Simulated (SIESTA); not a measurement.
A run of SIESTA 5.4.2:

In3Cu.fdf

```
SystemName                      In3Cu
SystemLabel                     In3Cu
NumberOfSpecies                 2
NumberOfAtoms                   8
%block ChemicalSpeciesLabel
  1  49 In
  2  29 Cu
%endblock ChemicalSpeciesLabel

LatticeConstant                 1.0 Ang
%block LatticeVectors
     7.0476179029     0.0000000000     0.0000000000
    -3.5238089515     6.1034161401     0.0000000000
     0.0000000000     0.0000000000     4.4287600000
%endblock LatticeVectors
AtomicCoordinatesFormat         Fractional
%block AtomicCoordinatesAndAtomicSpecies
     0.1777140000     0.3556400000     0.2606890000  1  In
     0.1894550000     0.8281380000     0.2477540000  1  In
     0.6334490000     0.8182330000     0.2513600000  1  In
     0.8193040000     0.6469640000     0.7612600000  1  In
     0.8163850000     0.1808830000     0.7369990000  1  In
     0.3555130000     0.1782360000     0.7468640000  1  In
     0.3252140000     0.6553240000     0.7532820000  2  Cu
     0.6628200000     0.3406780000     0.2535910000  2  Cu
%endblock AtomicCoordinatesAndAtomicSpecies

%block kgrid.MonkhorstPack
    5   0   0  0.0
    0   5   0  0.0
    0   0   6  0.0
%endblock kgrid.MonkhorstPack
XC.Functional                   GGA
XC.Authors                      PBEsol
PAO.BasisSize                   DZP
PAO.EnergyShift                 0.003 Ry
Mesh.Cutoff                     800 Ry
OccupationFunction              FD
ElectronicTemperature           0.05 eV
MaxSCFIterations                120
SCF.MustConverge                false
SCF.Mixer.Method                Pulay
SCF.Mixer.Weight                0.25
SCF.Mixer.History               8
SCF.DM.Tolerance                5.0e-05
SCF.H.Tolerance                 1.0e-03 eV
WriteForces                     true
Charge.Mulliken                 end
%block PAO.Basis
  In 4
  n=5 0 2
    6.955 0.000
  n=5 1 2
    9.500 0.000
  n=4 2 2
    4.114 0.000
  n=5 2 1
    9.500
  Cu 5
  n=3 0 2
    2.374 0.000
  n=4 0 2
    7.224 0.000
  n=3 1 2
    2.662 0.000
  n=4 1 1
    7.224
  n=3 2 2
    4.908 0.000
%endblock PAO.Basis
```

Potentials or basis: PseudoDojo 0.4 standard (PBEsol files), DZP (energy shift 0.003 Ry; two zetas on semicore shells).

Launch:

```bash
$ siesta In3Cu.fdf > In3Cu.out 2>&1
```

Hardware: 1 thread of Arm Neoverse V1, on a shared host.

Problem. Estimate the wall time of this run.

Solution. Run time: 10 min on 1 thread of Arm Neoverse V1, with other jobs on the host, peak memory 1.1 GiB. Counts: scf iterations 16, k points 78, bands 184.
